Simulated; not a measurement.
# BaAs2Rh2: the effect of target pressure

BaAs2Rh2:

```xyz
5
Lattice="-2.0306 2.0306 6.5302 2.0306 -2.0306 6.5302 2.0306 2.0306 -6.5302" Properties=species:S:1:pos:R:3 pbc="T T T"
Ba    0.0000    0.0000    0.0000
Rh    2.0306    0.0000    3.2651
Rh    0.0000    2.0306    3.2651
As    0.0000    0.0000    8.4270
As    0.0000    0.0000    4.6333
```

The cell is a database's computed one.

Alike in all runs:

| Quantity | Value |
| --- | --- |
| Program | unnamed code |
| Task | relaxation of cell and atoms |
| Functional | PBEsol |
| Potentials or basis | built-in PAW |
| Cutoff | 420 eV (not typed: the program's choice for these potentials) |
| k mesh | 9 × 9 × 9 |
| Occupations | fermi-dirac, width 0.05 eV |
| Spin | no spin polarisation |

Each run relaxes the cell or the atoms first.

| target pressure | relaxed volume (Å³/atom) |
| --- | --- |
| 0 GPa | 20.65 |
| 2 GPa | 20.19 |
| 5 GPa | 19.59 |
| 10 GPa | ? |
| 20 GPa | 17.52 |
| 30 GPa | 16.46 |

**Question.** What does the run with target pressure 10 GPa give?

**Answer.** Relaxed volume 18.77 Å³/atom.

Worked out: In Murnaghan's law V^(-B') rises as a straight line in P. The other rows fit best with B' = 3.0, V0 = 20.62 Å³/atom and B0 = 94 GPa, which gives 18.80 Å³/atom at 10 GPa, against the run's 18.77.

Caveats: the plane-wave basis is chosen anew once the cell has moved, so the energies of steps on either side of that aren't comparable; the PAW data sets come from PBE, with cores solved anew for the run's functional, which leaves a small shift of forces and pressure; the volume moved by over 15 % (some runs).

Cost: 6 timed runs behind this (PBEsol cell relaxation; inputs of 5 atoms) took 69 s to 2.3 min of wall time each (median 1.8 min), on 2 threads of Arm Neoverse V1. Launch command: `dft run input.yaml --threads 2 --pin off --max-ram 5632MiB --backend cpu --events-out ev --progress --plain --runs-dir out`. The hosts were shared, and the program was a development build.
